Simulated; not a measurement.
# AgF: a single-point run

Wanted: a converged single-point run for AgF, and a check of what comes out. The structure is shown as the input types it.

Computed with an electronic-structure code (density functional or hybrid calculation with the settings of its input, plane waves (as first typed), unless a step's input says otherwise).

3 further runs of the same task are left out: 3 that didn't finish.

**1. Starting point**

It takes space group Fm-3m (No. 225, cubic). Conventional cell: a = 4.885 Å, b = 4.885 Å, c = 4.885 Å, α = 90.00°, β = 90.00°, γ = 90.00°. Around Ag (site symmetry m-3m) lie 6 F at 2.44 Å. F (site symmetry m-3m) has 6 Ag at 2.44 Å as nearest neighbours.

Structure file:

```
Ag F
1.0
     0.00000    2.44262    2.44262
     2.44262    0.00000    2.44262
     2.44262    2.44262    0.00000
Ag F
1 1
Direct
  0.00000 0.00000 0.00000
  0.50000 0.50000 0.50000
```

**2. Input and run**

input.yaml reads:

```yaml
crystal:
  lattice:
    - [0.0, 2.4426225265, 2.4426225265]
    - [2.4426225265, 0.0, 2.4426225265]
    - [2.4426225265, 2.4426225265, 0.0]
  atoms:
    - { symbol: Ag, position: [0.0, 0.0, 0.0] }
    - { symbol: F, position: [0.5, 0.5, 0.5] }
kpoints:
  mp_grid: { grid: [6, 6, 6] }
hamiltonian:
  xc: pbe
scf:
  occupations: { method: fermi_dirac, width: 0.02 }
  n_extra_bands: 4
  mixing: { beta: 0.005 }
  max_iter: 70
output:
  forces: true
  stress: true
  eigenvalues: true
```

Run with:

```console
dft run input.yaml --threads 4 --pin off --max-ram 3686MiB --backend cpu --events-out ev --progress --plain --runs-dir out
```

**Question.** How will this run end, and is anything wrong with its input?

The run converged and reported no error. That alone doesn't make the input a sound one.

In the input, scf.mixing.beta is 0.005. What could go wrong: mixing too weak. Here it converged all the same; such a setting changes the road, not the converged state.

Run again and compare: delete scf.mixing.beta (the default then holds).

Cost: two timed runs behind this (inputs of 2 atoms) needed 0.25 s of wall time each, on 4 threads of Arm Neoverse V2. For example: PBE single point, 0.25 s. The hosts were shared, so the times are rough. The program was a development build.
